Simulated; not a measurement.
This script for a test of the smearing width of Sn, space group Im-3m with the Python package of the program (0.2.0) holds a mistake.

`sn_smear.py`
```python
"""How the energy of Sn depends on the smearing."""

import dft as az

xtal = (
    az.Lattice.of((-1.89465, 1.89465, 1.89465), (1.89465, -1.89465, 1.89465), (1.89465, 1.89465, -1.89465))
    .atom("Sn", (0.0, 0.0, 0.0))
)

base = (
    xtal.calculation()
    .kpoints(12, 12, 12, center="gamma")  # the mesh must be finer for metals
    .functional("LDA")
    .basis(38 * az.Ry)
    .scf(tolerance=1e-09)
      # GPa
)

rows = []
for value in [0.5, 0.3, 0.2, 0.1]:
    report = base.occupations("methfessel_paxton", width=value).run().report
    rows.append((value, report["free_energy_ev"] / len(report["lattice"]["sites"]), report["n_iterations"], sum(report["stress_gpa"][i][i] for i in range(3)) / 3, report["n_kpoints"]))

print("  width (eV)   F/atom (eV)    iterations       P (GPa)      k-points")
for row in rows:
    print(f"{str(row[0]):>12s}  {row[1]:12.5f}  {row[2]:12d}  {row[3]:12.3f}  {row[4]:12d}")

# the last row is the reference
for row in rows[:-1]:
    shift = 1000 * (row[1] - rows[-1][1])
    print(f"{row[0]}: {shift:+.2f} meV/atom" + ("  (within 1 meV)" if abs(shift) < 1 else ""))
```

```console
$ python sn_smear.py
Traceback (most recent call last):
  File "sn_smear.py", line 22, in <module>
    rows.append((value, report["free_energy_ev"] / len(report["lattice"]["sites"]), report["n_iterations"], sum(report["stress_gpa"][i][i] for i in range(3)) / 3, report["n_kpoints"]))
                                                                                                            ~~~^^^^^^^^^^^^^^^^^^^^^^^^^^^^^^^^^^^^^^^^^^^^^^
  File "sn_smear.py", line 22, in <genexpr>
    rows.append((value, report["free_energy_ev"] / len(report["lattice"]["sites"]), report["n_iterations"], sum(report["stress_gpa"][i][i] for i in range(3)) / 3, report["n_kpoints"]))
                                                                                                                ~~~~~~^^^^^^^^^^^^^^
KeyError: 'stress_gpa'
```

Why does it end like this?

The fault: the script reads a product that it never asked for. The correction:

`sn_smear.py`
```python
"""How the energy of Sn depends on the smearing."""

import dft as az

xtal = (
    az.Lattice.of((-1.89465, 1.89465, 1.89465), (1.89465, -1.89465, 1.89465), (1.89465, 1.89465, -1.89465))
    .atom("Sn", (0.0, 0.0, 0.0))
)

base = (
    xtal.calculation()
    .kpoints(12, 12, 12, center="gamma")  # the mesh must be finer for metals
    .functional("LDA")
    .basis(38 * az.Ry)
    .scf(tolerance=1e-09)
    .stress()  # GPa
)

rows = []
for value in [0.5, 0.3, 0.2, 0.1]:
    report = base.occupations("methfessel_paxton", width=value).run().report
    rows.append((value, report["free_energy_ev"] / len(report["lattice"]["sites"]), report["n_iterations"], sum(report["stress_gpa"][i][i] for i in range(3)) / 3, report["n_kpoints"]))

print("  width (eV)   F/atom (eV)    iterations       P (GPa)      k-points")
for row in rows:
    print(f"{str(row[0]):>12s}  {row[1]:12.5f}  {row[2]:12d}  {row[3]:12.3f}  {row[4]:12d}")

# the last row is the reference
for row in rows[:-1]:
    shift = 1000 * (row[1] - rows[-1][1])
    print(f"{row[0]}: {shift:+.2f} meV/atom" + ("  (within 1 meV)" if abs(shift) < 1 else ""))
```

With that change:

Running `python sn_smear.py` prints:
```text
DeckWarning: output.stress: scf.convergence.dr2_threshold = 1e-9 eV is looser than the 1e-10 eV advised for a printed stress (1e-10 eV for each atom of the cell: 1). What an SCF threshold leaves in a [...]
  width (eV)   F/atom (eV)    iterations       P (GPa)      k-points
         0.5   -5879.46928             8        -3.446            72
         0.3   -5879.46874             8        -3.541            72
         0.2   -5879.46927             8        -3.569            72
         0.1   -5879.46970             6        -3.616            72
0.5: +0.42 meV/atom  (within 1 meV)
0.3: +0.96 meV/atom  (within 1 meV)
0.2: +0.43 meV/atom  (within 1 meV)
```
(Warnings from the package without file and line, shortened.)

Caveats:
- The narrowest width needs the finest mesh, so the last row is no converged reference.
- Pressure is positive in compression.
- This isn't the structure that Sn takes at ambient conditions.
- It ran for 5.8 s on 1 thread of Arm Neoverse V2 (shared host), peak memory 0.36 GiB.
